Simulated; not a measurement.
Crystal: TiAu.

```
Au Ti
1.0
     2.98648    0.00000    0.00000
    -1.49324    2.58636    0.00000
     0.00000    0.00000    4.55402
Au Ti
1 1
Cartesian
  0.0000 1.7242 2.2770
  0.0000 0.0000 0.0000
```

Measurements of this composition are mostly on another form, of space group No. 51.

Base run:

```yaml
Program: an electronic-structure code
Functional: LDA
Potentials_or_basis: all-electron LAPW, scalar-relativistic
Cutoff: 237 eV (chosen from the basis error)
Basis_error_allowed: 0.001 eV/atom
k_mesh: 10 × 10 × 6
Occupations: fermi-dirac, width 0.05 eV
Spin: no spin polarisation
```

Its results: pressure -11.4 GPa.

**Question.** The run is repeated on the same cell with these changes: functional from LDA to r2SCAN. What comes out?

**Answer.** Pressure -3.5 GPa.

Time and hardware: of two timed runs behind this, the shorter took 14 s of wall time and the longer 22 s, on one thread of AMD EPYC 9R45 (Zen 5) or Intel Xeon Platinum 8488C (Sapphire Rapids). Shared hosts; development build.
